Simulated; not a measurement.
**NaCuO: reading a single point**

```
O Na Cu
1.0
    -4.40837    4.40837    2.32135
     4.40837   -4.40837    2.32135
     4.40837    4.40837   -2.32135
O Na Cu
4 4 4
Direct
  0.00000 0.29170 0.29170
  0.29170 0.00000 0.29170
  0.00000 0.70830 0.70830
  0.70830 0.00000 0.70830
  0.17360 0.50000 0.67360
  0.50000 0.82640 0.32640
  0.82640 0.50000 0.32640
  0.50000 0.17360 0.67360
  0.14830 0.14830 0.29660
  0.14830 0.85170 0.00000
  0.85170 0.85170 0.70340
  0.85170 0.14830 0.00000
```

Method: PBE, collinear spin; PAW, plane waves to 420 eV, 5×5×5 Γ-centred mesh, fermi-dirac occupations (width 0.0352 eV), atoms fixed.

The state carries no moments; the state need not be the lowest.

Task: Describe some of the short contacts.

Result: O–Cu at 1.82 Å: least valence density 0.90 e/Å³ and ELF 0.26 there. Na–O at 2.34 Å: least valence density 0.15 e/Å³ and ELF 0.03 there, a closed-shell (ionic or weak) contact. These are pseudo-fields; inside the PAW spheres they differ from the all-electron ones.

Task: Metal or insulator? Give the gap.

Result: The gap is 1.25 eV, indirect or between spins (the least direct gap found is 1.41 eV). A semilocal functional usually gives too small a gap.

Task: Where is the largest force?

Result: The largest is on O1 (and as large on other atoms): 0.56 eV/Å, components (0.56, 0.00, 0.00). It makes 134° with the line to a nearest neighbour, Cu9 at 1.82 Å.

Task: What is the character of the valence top and the conduction bottom?

Result: Within 0.7 eV of the edges, the states project mainly on Cu d (64 %) and O p (27 %) below the gap and on Na s (38 %), Cu d (16 %) and O p (15 %) above it.

Task: How is the charge shared?

Result: Bader charges in e: Na +0.84, Cu +0.38, O -1.22. In the mean Na gives up most and O takes most.

Origin: a database entry at a rescaled volume. Caveats: the input typed no starting moments.

Time and hardware: the run behind this (12 atoms in its input) took 96 s of wall time on 2 threads (processor not recorded). The program was a development build.
